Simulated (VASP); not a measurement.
# InP: RPA energy, by functional

InP, F-43m (no. 216), 2 atoms in the cell.

| Functional | RPA correlation energy, extrapolated (eV) | Correlation energy at the largest cutoff (eV) | Total energy with exact exchange and no correlation (eV) | Total energy in the RPA (eV) | Time (s) |
|---|---|---|---|---|---|
| PBE | -26.586 | -24.559 | -15.078 | -41.665 | 54 |
| PBEsol | -26.881 | -24.859 | -15.008 | -41.888 | 55 |

Limits: The cell's absolute correlation energy isn't converged; only differences at like settings carry meaning.

## Input of the first row

INCAR.step1:
```
SYSTEM = InP
ISMEAR = 0 ; SIGMA = 0.05
EDIFF = 1E-8 ; PREC = Accurate
LASPH = .True. ; LREAL = .False.
LCHARG = .False. ; ENCUT = 300
GGA = PE ; LWAVE = .True.
ALGO = Normal
```

INCAR.step2:
```
SYSTEM = InP
ISMEAR = 0 ; SIGMA = 0.05
EDIFF = 1E-8 ; PREC = Accurate
LASPH = .True. ; LREAL = .False.
LCHARG = .False. ; ENCUT = 300
GGA = PE ; ALGO = Eigenval
NELM = 1 ; LWAVE = .False.
PRECFOCK = Fast ; LHFCALC = .True.
AEXX = 1.0 ; ALDAC = 0.0
AGGAC = 0.0 ; HFRCUT = -1
```

INCAR.step3:
```
SYSTEM = InP
ISMEAR = 0 ; SIGMA = 0.05
EDIFF = 1E-8 ; PREC = Accurate
LASPH = .True. ; LREAL = .False.
LCHARG = .False. ; ENCUT = 300
GGA = PE ; ALGO = Exact
NELM = 1 ; NBANDS = 609
LWAVE = .True. ; LOPTICS = .True.
```

INCAR.step4:
```
SYSTEM = InP
ISMEAR = 0 ; SIGMA = 0.05
EDIFF = 1E-8 ; PREC = Accurate
LASPH = .True. ; LREAL = .False.
LCHARG = .False. ; ENCUT = 300
GGA = PE ; ALGO = ACFDT
NOMEGA = 12 ; NBANDS = 612
LWAVE = .False. ; PRECFOCK = Fast
```

KPOINTS:
```
k-points
0
Gamma
  3 3 3
```

POSCAR:
```
InP
1.0
    0.0000000000      2.9305000000      2.9305000000
    2.9305000000      0.0000000000      2.9305000000
    2.9305000000      2.9305000000      0.0000000000
In P
1 1
Direct
    0.0000000000      0.0000000000      0.0000000000
    0.7500000000      0.7500000000      0.7500000000
```

Commands (each step's output is kept before the next begins):
```
cat potpaw_PBE.64/In_d_GW/POTCAR potpaw_PBE.64/P_GW/POTCAR > POTCAR
cp INCAR.step1 INCAR
mpirun -np 4 vasp_std > vasp.out
cp INCAR.step2 INCAR
mpirun -np 4 vasp_std > vasp.out
cp INCAR.step3 INCAR
mpirun -np 4 vasp_std > vasp.out
cp INCAR.step4 INCAR
mpirun -np 4 vasp_std > vasp.out
```

Changes of the last row against the first:
```
(steps 1 and 3 and 4)
- GGA = PE
+ GGA = PS
```

VASP 6.6.1 took 54 s on 4 cores (Intel Xeon 6975P-C (Granite Rapids)), a shared host.
